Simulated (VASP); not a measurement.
# MoSe2 (R3m) in VASP: settings compared

One crystal, MoSe2, is run at these levels: PBE+D3(BJ), PBE; tasks: single point, relaxation of cell and atoms.

All numbers are computed with VASP 6.6.1; they aren't measurements. Logs are shortened: lines on timing, memory, paths and dates and some standing lists are left out, and cuts for length are marked.

## Step 1: The crystal as given

Symmetry: R3m, No. 160, trigonal system. Conventional cell: a = 3.283 Å, b = 3.283 Å, c = 18.991 Å, α = 90.00°, β = 90.00°, γ = 120.00°. Mo (site symmetry 3m) has 6 Se at 2.53 Å as nearest neighbours. Se (site symmetry 3m) is surrounded by 3 Mo at 2.53 Å. Around Se (site symmetry 3m) lie 3 Mo at 2.53 Å.

Measurements of this composition are mostly on another form, of space group No. 194.

## Step 2: Single point, PBE+D3(BJ)

Input file INCAR:

```
SYSTEM = MoSe2
PREC     = Accurate       ! precision mode
ENCUT    = 520            ! plane-wave cutoff, eV
EDIFF    = 1E-6           ! SCF threshold, eV
ISMEAR   = -1             ! smearing method
SIGMA    = 0.02           ! smearing width, eV
LREAL    = .False.        ! projectors in reciprocal space
LASPH    = .True.         ! aspherical terms in the spheres
NELM     = 100            ! most SCF steps
ALGO     = Normal         ! electronic algorithm
ISIF     = 2              ! what is computed and relaxed
LWAVE    = .False.        ! write WAVECAR
LCHARG   = .False.        ! write CHGCAR
GGA      = PE             ! functional
IVDW     = 12             ! dispersion correction
NBANDS   = 20             ! bands
```

Input file KPOINTS:

```
regular mesh
0
Gamma
  8 8 8
  0 0 0
```

Input file POSCAR:

```
MoSe2
1.0
    1.6413134859      0.9476127829      6.3302395699
   -1.6413134859      0.9476127829      6.3302395699
    0.0000000000     -1.8952255658      6.3302395699
Mo Se
1 2
Direct
    0.6668176433      0.6668176433      0.6668176433
    0.4214063037      0.4214063037      0.4214063037
    0.2454430530      0.2454430530      0.2454430530
```

Potentials or basis: VASP PAW PBE potentials, release 64 (Mo_sv, Se).

The run is started by

```console
> cat potpaw_PBE.64/Mo_sv/POTCAR potpaw_PBE.64/Se/POTCAR > POTCAR
> mpirun -np 1 vasp_std > vasp.out
```

OUTCAR:

```text
SYSTEM = MoSe2
   PREC = Accurate
   ENCUT = 520
   EDIFF = 1E-6
   ISMEAR = -1
   LREAL = .False.
   LASPH = .True.
   NELM = 100
   ISIF = 2
   GGA = PE
   IVDW = 12
 IVDW          = 12

 ion  position               nearest neighbor table
   1  0.667  0.667  0.667-   2 2.53   2 2.53   2 2.53   3 2.53   3 2.53   3 2.53
   2  0.421  0.421  0.421-   1 2.53   1 2.53   1 2.53
   3  0.245  0.245  0.245-   1 2.53   1 2.53   1 2.53

  LATTYP: Found a trigonal (rhomboedric) cell.
 ALAT       =     6.6078599378
 COS(alpha) =     0.8766067470

  Lattice vectors:

 A1 = (   1.6413134859,   0.9476127829,   6.3302395699)
 A2 = (  -1.6413134859,   0.9476127829,   6.3302395699)
 A3 = (   0.0000000000,  -1.8952255658,   6.3302395699)

Analysis of symmetry for initial positions (statically):
=====================================================================
 Subroutine PRICEL returns:
 Original cell was already a primitive cell.

 Routine SETGRP: Setting up the symmetry group for a
 trigonal (rhombohedral) supercell.

 Subroutine GETGRP returns: Found  6 space group operations
 (whereof  6 operations were pure point group operations)
 out of a pool of 12 trial point group operations.

The static configuration has the point symmetry C_3v.

Analysis of symmetry for dynamics (positions and initial velocities):
=====================================================================
 Subroutine PRICEL returns:
 Original cell was already a primitive cell.

 Routine SETGRP: Setting up the symmetry group for a
 trigonal (rhombohedral) supercell.

 Subroutine GETGRP returns: Found  6 space group operations
 (whereof  6 operations were pure point group operations)
 out of a pool of 12 trial point group operations.

The dynamic configuration has the point symmetry C_3v.

 Subroutine INISYM returns: Found  6 space group operations
 (whereof  6 operations are pure point group operations),
 and found     1 'primitive' translations

----------------------------------------------------------------------------------------

                                     Primitive cell

  volume of cell :      59.0737

  direct lattice vectors                    reciprocal lattice vectors
     1.641313486  0.947612783  6.330239570     0.304634066  0.175880560  0.052657301
    -1.641313486  0.947612783  6.330239570    -0.304634066  0.175880560  0.052657301
     0.000000000 -1.895225566  6.330239570     0.000000000 -0.351761119  0.052657301

  length of vectors
     6.607859938  6.607859938  6.607859938     0.355680582  0.355680582  0.355680582

  position of ions in fractional coordinates (direct lattice)
     0.666817643  0.666817643  0.666817643
     0.421406304  0.421406304  0.421406304
     0.245443053  0.245443053  0.245443053

  ion indices of the primitive-cell ions
   primitive index   ion index
                 1           1
                 2           2
                 3           3

----------------------------------------------------------------------------------------

 KPOINTS: regular mesh

Automatic generation of k-mesh.
 Grid dimensions read from file:
 generate k-points for:    8    8    8

 Generating k-lattice:

  Cartesian coordinates                     Fractional coordinates (reciprocal lattice)
     0.038079258  0.021985070  0.006582163     0.125000000 -0.000000000  0.000000000
    -0.038079258  0.021985070  0.006582163    -0.000000000  0.125000000  0.000000000
     0.000000000 -0.043970140  0.006582163     0.000000000  0.000000000  0.125000000

  Length of vectors
     0.044460073  0.044460073  0.044460073

  Shift w.r.t. Gamma in fractional coordinates (k-lattice)
     0.000000000  0.000000000  0.000000000

 Subroutine IBZKPT returns following result:
 ===========================================

 Found     65 irreducible k-points:

 Following reciprocal coordinates:
            Coordinates               Weight
  0.000000  0.000000  0.000000      1.000000
  0.125000  0.000000  0.000000      6.000000
  0.250000  0.000000  0.000000      6.000000
  0.375000  0.000000  0.000000      6.000000
  0.500000  0.000000  0.000000      3.000000
  0.125000  0.125000  0.000000      6.000000
[... 16 lines left out ...]
  0.250000  0.125000  0.125000      6.000000
  0.375000  0.125000  0.125000      6.000000
 [... further k-points ...]
   k-points           NKPTS =     65   k-points in BZ     NKDIM =     65   number of bands    NBANDS=     20
   number of dos      NEDOS =    301   number of ions     NIONS =      3
   total plane-waves  NPLWV = 125000
   dimension x,y,z NGX =    50 NGY =   50 NGZ =   50
   dimension x,y,z NGXF=   100 NGYF=  100 NGZF=  100
   ions per type =               1   2
   NGX,Y,Z   is equivalent  to a cutoff of  12.58, 12.58, 12.58 a.u.
   NGXF,Y,Z  is equivalent  to a cutoff of  25.16, 25.16, 25.16 a.u.
 SYSTEM =  MoSe2
   PREC   = accura    normal or accurate (medium, high low for compatibility)
   ISTART =      0    job   : 0-new  1-cont  2-samecut
   ICHARG =      2    charge: 1-file 2-atom 10-const
   ISPIN  =      1    spin polarized calculation?
   LNONCOLLINEAR =      F non collinear calculations
   LSORBIT =      F    spin-orbit coupling
   LASPH  =      T    aspherical Exc in radial PAW
   ENCUT  =  520.0 eV  38.22 Ry    6.18 a.u.  12.29 12.29 12.29*2*pi/ulx,y,z
   NELM   =    100;   NELMIN=  2; NELMDL= -5     # of ELM steps
   EDIFF  = 0.1E-05   stopping-criterion for ELM
   LREAL  =      F    real-space projection
   EDIFFG = 0.1E-04   stopping-criterion for IOM
   NSW    =      0    number of steps for IOM
   IBRION =     -1    ionic relax: 0-MD 1-quasi-New 2-CG
   NFREE  =      0    steps in history (QN), initial steepest desc. (CG)
   ISIF   =      2    stress and relaxation
   ISYM   =      2    0-nonsym 1-usesym 2-fastsym
   POTIM  = 0.5000    time-step for ionic-motion
   TEBEG  =    0.0;   TEEND  =   0.0 temperature during run
   PSTRESS=    0.0 pullay stress
   NELECT =      26.0000    total number of electrons
   NUPDOWN=      -1.0000    fix difference up-down
   EMIN   =  10.00;   EMAX   =-10.00  energy-range for DOS
   EFERMI =   0.00;   METHOD = LEGACY
   ISMEAR =    -1;   SIGMA  =   0.02  broadening in eV -4-tet -1-fermi 0-gaus
   EFERMI_NEDOS =   21; number of points for ismear=-14 and -15
   IALGO  =     38    algorithm
   IMIX   =      4    mixing-type and parameters
     AMIX     =   0.40;   BMIX     =  1.00
     AMIX_MAG =   1.60;   BMIX_MAG =  1.00
  volume/ion in A,a.u.               =      19.69       132.88
  Fermi-wavevector in a.u.,A,eV,Ry     =   1.245283  2.353243 21.098953  1.550729
  Thomas-Fermi vector in A             =   2.379512
   LORBIT       =      0    0 simple, 1 ext, 2 COOP (PROOUT), +10 PAW based schemes
   GGA     = PE    functional components
   LHFCALC =     F    Hartree Fock is set to
   AEXX    =    0.0000 exact exchange contribution
   IVDW    =    12    specifies the selected vdW correction
   LEPSILON=     F    determine dielectric tensor
   LRPA    =     F    only Hartree local field effects (RPA)
 non-spin polarized calculation
  energy-cutoff  :      520.00
  volume of cell :       59.07
 maximum number of plane-waves:      1612
 NGX is ok and might be reduce to    50
   NGX = 25   NGY = 25   NGZ = 25

 number of electron      26.0000001 magnetization

 Free energy of the ion-electron system (eV)
  ---------------------------------------------------
  ext. energy  EPLUGINS =         0.00000000
  ---------------------------------------------------
  free energy    TOTEN  =       -19.89881035 eV

  energy without entropy =      -19.89881035  energy(sigma->0) =      -19.89881035

 E-fermi :   7.2215     XC(G=0): -10.8475

 val. band max:        6.8138082980   @ k =   0.5000   0.5000   0.5000
 cond. band min:       7.6645284993   @ k =  -0.2500   0.1250  -0.0000
 fundamental gap:      0.8507202014
 Fermi energy:         7.2215266637

 k-point     1 :       0.0000    0.0000    0.0000
  band No.  band energies     occupation
      1     -54.4454      2.00000
      2     -28.6176      2.00000
      3     -28.4197      2.00000
      4     -28.4197      2.00000
      5      -8.1861      2.00000
      6      -6.6982      2.00000
[... 12 lines left out ...]
     19      14.5890      0.00000
     20      15.4935      0.00000

 k-point     2 :       0.1250    0.0000    0.0000
  band No.  band energies     occupation
      1     -54.4418      2.00000
      2     -28.6091      2.00000
      3     -28.4601      2.00000
      4     -28.4289      2.00000
      5      -7.9629      2.00000
      6      -6.6009      2.00000
[... 12 lines left out ...]
     19      15.4220      0.00000
     20      15.7401      0.00000

 k-point     3 :       0.2500    0.0000    0.0000
  band No.  band energies     occupation
      1     -54.4329      2.00000
      2     -28.5888      2.00000
      3     -28.5563      2.00000
      4     -28.4512      2.00000
      5      -7.3599      2.00000
      6      -6.3413      2.00000
[... 12 lines left out ...]
     19      14.6514      0.00000
     20      15.6666      0.00000

 k-point     4 :       0.3750    0.0000    0.0000
  band No.  band energies     occupation
      1     -54.4241      2.00000
      2     -28.6511      2.00000
      3     -28.5684      2.00000
      4     -28.4733      2.00000
      5      -6.6134      2.00000
      6      -6.0404      2.00000
[... 429 lines left out ...]
 k-point    23 :       0.2500    0.1250    0.1250
  band No.  band energies     occupation
      1     -54.4418      2.00000
      2     -28.6092      2.00000
      3     -28.4601      2.00000
      4     -28.4289      2.00000
      5      -7.9030      2.00000
      6      -6.6999      2.00000
[... 12 lines left out ...]
     19      15.5337      0.00000
     20      15.8477      0.00000

 k-point    24 :       0.3750    0.1250    0.1250
  band No.  band energies     occupation
      1     -54.4329      2.00000
      2     -28.5888      2.00000
      3     -28.5563      2.00000
      4     -28.4512      2.00000
      5      -7.2903      2.00000
      6      -6.4407      2.00000
[... 12 lines left out ...]
     19      14.9253      0.00000
     20      15.3478      0.00000

 [... further k-points ...]

------------------------ aborting loop because EDIFF is reached ----------------------------------------

 Edisp (eV)   -1.44113

 E8    (eV) :    -0.6218

  FORCE on cell =-STRESS in cart. coord.  units (eV):
  Direction    XX          YY          ZZ          XY          YZ          ZX
  --------------------------------------------------------------------------------------
  -------------------------------------------------------------------------------------
  Total       0.08741     0.08741     0.12212     0.00000     0.00000     0.00000
  in kB       2.37072     2.37072     3.31198     0.00000     0.00000     0.00000
  external pressure =        2.68 kB  Pullay stress =        0.00 kB

 VOLUME and BASIS-vectors are now :
 -----------------------------------------------------------------------------
  energy-cutoff  :      520.00
  volume of cell :       59.07
      direct lattice vectors                 reciprocal lattice vectors
     1.641313486  0.947612783  6.330239570     0.304634066  0.175880560  0.052657301
    -1.641313486  0.947612783  6.330239570    -0.304634066  0.175880560  0.052657301
     0.000000000 -1.895225566  6.330239570     0.000000000 -0.351761119  0.052657301

 POSITION                                       TOTAL-FORCE (eV/Angst)
 -----------------------------------------------------------------------------------
      0.00000      0.00000     12.66335         0.000000     -0.000000      0.000504
      0.00000      0.00000      8.00281         0.000000      0.000000      0.036492
      0.00000      0.00000      4.66114         0.000000     -0.000000     -0.036996
 -----------------------------------------------------------------------------------
    total drift:                               -0.000000      0.000000     -0.000164

  FREE ENERGIE OF THE ION-ELECTRON SYSTEM (eV)
  ---------------------------------------------------
  free  energy   TOTEN  =       -21.3399380906 eV

  energy  without entropy=      -21.3399380906  energy(sigma->0) =      -21.33993809
```

It took 2.6 min on 1 thread of Intel Xeon Platinum 8488C (Sapphire Rapids), shared host; peak memory 0.37 GiB.

What came out:

```
Free energy                : -21.3399 eV
Pressure                   : 0.3 GPa
Largest force              : 0.037 eV/Å
Band gap on the k mesh     : 0.85 eV, indirect (least direct gap 1.77 eV)
Dispersion energy per atom : -0.480 eV
```

Forces on the atoms (eV/Å):
```
Mo   0.000  0.000  0.001
Se   0.000  0.000  0.036
Se   0.000  0.000 -0.037
```

## Step 3: Relaxation of cell and atoms, PBE+D3(BJ)

This run uses another cell than the first one, of 21.83 Å³/atom, 1.109 times its volume.

Input file INCAR:

```
PREC = Accurate ; ENCUT = 600
EDIFF = 1E-6 ; ISMEAR = -1
SIGMA = 0.02 ; LREAL = F
LASPH = T ; NELM = 100
ALGO = Normal ; ISIF = 3
LWAVE = F ; LCHARG = F
GGA = PE ; IVDW = 12
IBRION = 2 ; NSW = 80
EDIFFG = -0.005
```

Input file KPOINTS:

```
Automatic mesh
0
Gamma
  8 8 8
```

Input file POSCAR:

```
MoSe2
1.0
    1.6600684646      0.9584409749      6.8597863850
   -1.6600684646      0.9584409749      6.8597863850
    0.0000000000     -1.9168819498      6.8597863850
Mo Se
1 2
Direct
    0.6667599600      0.6667599600      0.6667599600
    0.4138445900      0.4138445900      0.4138445900
    0.2530624500      0.2530624500      0.2530624500
```

Potentials or basis: VASP PAW PBE potentials, release 64 (Mo_sv, Se).

The run is started by

```console
> cat potpaw_PBE.64/Mo_sv/POTCAR potpaw_PBE.64/Se/POTCAR > POTCAR
> mpirun -np 1 vasp_std > vasp.out
```

Wall time 34 min (1 thread of Intel Xeon Platinum 8488C (Sapphire Rapids), shared host); peak memory 0.55 GiB.

The run converged. Its results:

- Free energy: -21.3420 eV
- Relaxed volume: 19.71 Å³/atom
- Relaxed cell: a = 6.610 Å, b = 6.610 Å, c = 6.610 Å, α = 28.76°, β = 28.76°, γ = 28.76°
- Space group after relaxing (to 0.05 Å): R3m (No. 160)
- Energy gained by relaxing: 21.8 meV/atom
- Ionic steps: 23
- Pressure after relaxing: 0.0 GPa
- Band gap on the k mesh: 0.85 eV, indirect (least direct gap 1.77 eV)
- Dispersion energy per atom: -0.480 eV

Step by step:
```
step  energy change (eV)  largest force (eV/Å)  pressure (GPa)  volume (Å³)
   1              0.0000                0.2445           -1.61        65.49
   2             -0.0128                0.4256            1.20        63.43
   3             -0.0133                0.3921            0.72        63.75
   4             -0.0191                0.0428           -0.71        63.45
   5             -0.0199                0.0735           -0.36        63.53
   6             -0.0280                0.0754           -0.32        62.99
   7             -0.0491                0.1213           -0.05        61.36
   8             -0.0612                0.2125            1.36        58.09
   9             -0.0635                0.2070            0.87        59.14
  10             -0.0584                0.3759           -1.96        59.53
  11             -0.0654                0.0445           -0.11        59.27
  12             -0.0654                0.0421           -0.11        59.28
  13             -0.0654                0.0681            0.01        59.18
  14             -0.0655                0.0164           -0.06        59.23
  15             -0.0655                0.0225            0.10        59.16
  16             -0.0655                0.0110            0.02        59.19
  17             -0.0655                0.0109            0.01        59.20
  18             -0.0655                0.0106            0.03        59.20
  19             -0.0655                0.0110            0.00        59.20
  20             -0.0655                0.0087           -0.02        59.20
  21             -0.0655                0.0072           -0.01        59.19
  22             -0.0655                0.0083           -0.02        59.16
  23             -0.0655                0.0011            0.02        59.14
```

Final structure:
```cif
data_structure
_symmetry_space_group_name_H-M 'P 1'
_symmetry_Int_Tables_number 1
_cell_length_a 6.6103
_cell_length_b 6.6103
_cell_length_c 6.6103
_cell_angle_alpha 28.764
_cell_angle_beta 28.764
_cell_angle_gamma 28.764
_cell_volume 59.14
loop_
_atom_site_label
_atom_site_type_symbol
_atom_site_fract_x
_atom_site_fract_y
_atom_site_fract_z
_atom_site_occupancy
Mo1 Mo 0.66682 0.66682 0.66682 1
Se1 Se 0.42146 0.42146 0.42146 1
Se2 Se 0.24538 0.24538 0.24538 1
```

Levels at points of the mesh, in eV from the valence-band top:
```
           k point  band 9  band 10  band 11  band 12  band 13  band 14  band 15  band 16  band 17
(0.00, 0.00, 0.00)   -2.56    -1.61    -1.61    -1.24    -0.67     2.34     2.34     2.78     2.78
(0.50, 0.00, 0.00)   -4.53    -3.30    -2.10    -1.32    -0.94     1.54     1.77     3.26     3.44
(0.50, 0.50, 0.00)   -4.15    -3.17    -2.80    -1.28    -1.11     1.48     1.95     2.86     3.90
(0.50, 0.50, 0.50)   -2.59    -2.59    -1.56    -1.56     0.00     2.50     2.50     2.57     2.57
```

A k mesh can miss the band edges.

## Step 4: Single point, PBE

This run uses another cell than the first one, of 20.64 Å³/atom, 1.048 times its volume.

Input file INCAR:

```
ALGO = Fast
EDIFF = 1E-6
ENCUT = 520
GGA = PE
ISIF = 2
ISMEAR = -1
LASPH = T
LCHARG = T
LELF = T
LREAL = F
LVHAR = T
LWAVE = F
NBANDS = 20
NELM = 100
PREC = Accurate
SIGMA = 0.02
```

Input file KPOINTS:

```
k-points
0
Gamma
  10 10 10
```

Input file POSCAR:

```
MoSe2
1.0
    1.6541570353      0.9550280096      6.5329615161
   -1.6541570353      0.9550280096      6.5329615161
    0.0000000000     -1.9100560193      6.5329615161
Mo Se
1 2
Direct
    0.6667997438      0.6667997438      0.6667997438
    0.4179202111      0.4179202111      0.4179202111
    0.2489470451      0.2489470451      0.2489470451
```

The run is started by

```console
> cat potpaw_PBE.64/Mo_sv/POTCAR potpaw_PBE.64/Se/POTCAR > POTCAR
> mpirun -np 1 vasp_std > vasp.out
```

Run time: 7.7 min. Hardware: 1 thread of Intel Xeon Platinum 8488C (Sapphire Rapids), shared host; peak memory 0.46 GiB.

Results (log left out):

- Free energy: -19.9484 eV
- Pressure: 2.8 GPa
- Largest force: 0.230 eV/Å
- Band gap on the k mesh: 0.92 eV, indirect (least direct gap 1.63 eV)

Forces on the atoms (eV/Å):
```
Mo   0.000  0.000 -0.002
Se   0.000  0.000  0.230
Se   0.000  0.000 -0.228
```

Stress tensor (GPa, compression positive):
```
2.29 0.00 0.00
0.00 2.29 0.00
0.00 0.00 3.90
```

Levels at points of the mesh, in eV from the valence-band top:
| k point | band 11 | band 12 | band 13 | band 14 | band 15 | band 16 |
| --- | --- | --- | --- | --- | --- | --- |
| (0.00, 0.00, 0.00) | -1.61 | -1.04 | -0.86 | 2.40 | 2.40 | 2.79 |
| (0.50, 0.00, 0.00) | -2.02 | -1.20 | -1.00 | 1.51 | 1.82 | 3.42 |
| (0.50, 0.50, 0.00) | -2.57 | -1.21 | -1.04 | 1.47 | 1.96 | 2.92 |
| (0.50, 0.50, 0.50) | -1.58 | -1.58 | 0.00 | 2.51 | 2.51 | 2.65 |

## Step 5: Overview

```csv
task,level,cell,k mesh,cutoff (eV),gap on the mesh (eV),pressure (GPa),largest force (eV/Å)
single point,PBE+D3(BJ),"R3m, 19.69 Å³/atom",8 × 8 × 8,520,0.85,0.3,0.04
relaxation of cell and atoms,PBE+D3(BJ),relaxed,8 × 8 × 8,600,0.85,0.0,-
single point,PBE,"R3m, 20.64 Å³/atom",10 × 10 × 10,520,0.92,2.8,0.23
```

Alike in all rows: potentials or basis VASP PAW PBE potentials, release 64 (Mo_sv, Se); no spin polarisation; smearing fermi-dirac 0.02 eV.

Total energies depend on the potentials used, so only differences within one code and one set of settings carry meaning.
